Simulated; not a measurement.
Runs of the program on PbO (Litharge). Symmetry: P4/nmm, No. 129, tetragonal system. The conventional cell has a = 3.990 Å, b = 3.990 Å, c = 5.010 Å, α = 90.00°, β = 90.00°, γ = 90.00°. Pb (site symmetry 4mm) is surrounded by 4 O at 2.33 Å. O (site symmetry -4m2) is surrounded by 4 Pb at 2.33 Å.

```tsv
task	level	cutoff (eV)	basis error allowed	gap on the mesh (eV)	pressure (GPa)	V0 of scaled cells (Å³/atom)	B0 (GPa)	largest force (eV/Å)
single point	PBE	318	0.001 eV/atom	1.41	3.0	-	-	0.01
equation of state	PBEsol	-	0.002 eV/atom	-	-	(b)	84	-
band structure	PBEsol	294	0.002 eV/atom	1.36	-0.9	-	-	0.33
equation of state	LDA	-	0.002 eV/atom	-	-	(a)	92	-
band structure	r2SCAN	294	0.002 eV/atom	(c)	-0.3	-	-	0.40
phonons	PBE	314	0.002 eV/atom	1.41	-	-	-	0.01
single point	PBEsol	318	0.001 eV/atom	1.36	-0.9	-	-	0.33
equation of state	PBE	-	0.001 eV/atom	-	-	20.70	74	-
```

Alike in all rows: potentials or basis all-electron LAPW, scalar-relativistic; no spin polarisation; cell as given; k mesh 7 × 7 × 6; smearing fermi-dirac 0.05 eV.

Question: Fill in the values left out.

Answer: (a) 19.11; (b) 19.73; (c) 1.71.

Caveats: spin-orbit coupling is left out, which as a rule narrows the gap of such compounds by several tenths of an eV (some runs); an odd mesh through Γ misses points on the zone boundary, where band edges often lie (some runs); the cell was scaled at fixed shape and fractional positions, which overstates the stiffness of a crystal with free parameters, most of all of layers and chains (some runs); the mesh misses the band edges, which the band path finds closer together (some runs).

A k mesh can miss the band edges, and the runs leave out spin-orbit coupling on Pb.

Not every run made on this cell is shown here.

Cost: 8 timed runs behind this needed 30 s to 6.9 min of wall time each (median 2 min), on 2 threads of various AMD EPYC, Arm Neoverse and Intel Xeon processors. For example: PBE single point (4 atoms), 30 s; PBEsol band structure (4 atoms), 34 s; PBEsol single point (4 atoms), 38 s; PBE equation of state (4 atoms), 3.4 min; PBE phonon run, 6.3 min; PBEsol equation of state (4 atoms), 6.9 min. This isn't a like-for-like benchmark. The hosts were shared, so the times are rough. The program was a development build.
